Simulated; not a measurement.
**Calculated quadrupolar parameters for ZrO₂**

The cell is a Materials Project structure (computed, not necessarily an observed phase).

Space group P2_1/c (No. 14); a = 5.1540, b = 5.2281, c = 5.3297 Å, β = 99.44°.

```
site  Wyckoff  site symmetry       x       y       z
  Zr       4e              1  0.7237  0.9579  0.7904
  O5       4e              1  0.0692  0.1663  0.8438
  O7       4e              1  0.5507  0.2574  0.0214
```

One atom of each set is listed.

Method: Kohn–Sham DFT, PBE, plane waves and PAW, scalar-relativistic, 420 eV cutoff, Γ-centred 5×5×5 k-points, Fermi–Dirac smearing 0.02 eV.

C_Q = eQV_zz/h, which is 24.18 MHz for Q = 1 b and V_zz = 10²¹ V/m²; η = (V_xx − V_yy)/V_zz. ν_Q = 3|C_Q|/[2I(2I − 1)].

Zr-91: I = 5/2, Q = -176.0 mb; ¹⁷O: I = 5/2, Q = -25.58 mb. Quadrupole moments are those of Pyykkö's year-2017 table.

```tsv
site	atoms	first shell	C_Q (MHz)	η	ν_Q (MHz)
Zr	4	7 O at 2.06–2.26 Å	-23.4	0.07	3.51
O5	4	3 Zr at 2.06–2.16 Å	-0.690	0.63	0.104
O7	4	4 Zr at 2.16–2.26 Å	-0.688	0.70	0.103
```

Without spin–orbit coupling (the program notes it for Zr) the gradients can shift by some per cent, and by up to a factor of two, as the program warns.

Hardware: 1 thread of Arm Neoverse V1 (aarch64; 8 cores open to the job, memory cap 3.0 GiB, no GPU), a shared host with a load of 0.4 a core. Wall time 27 s, CPU time 27 s, peak memory 0.55 GiB.
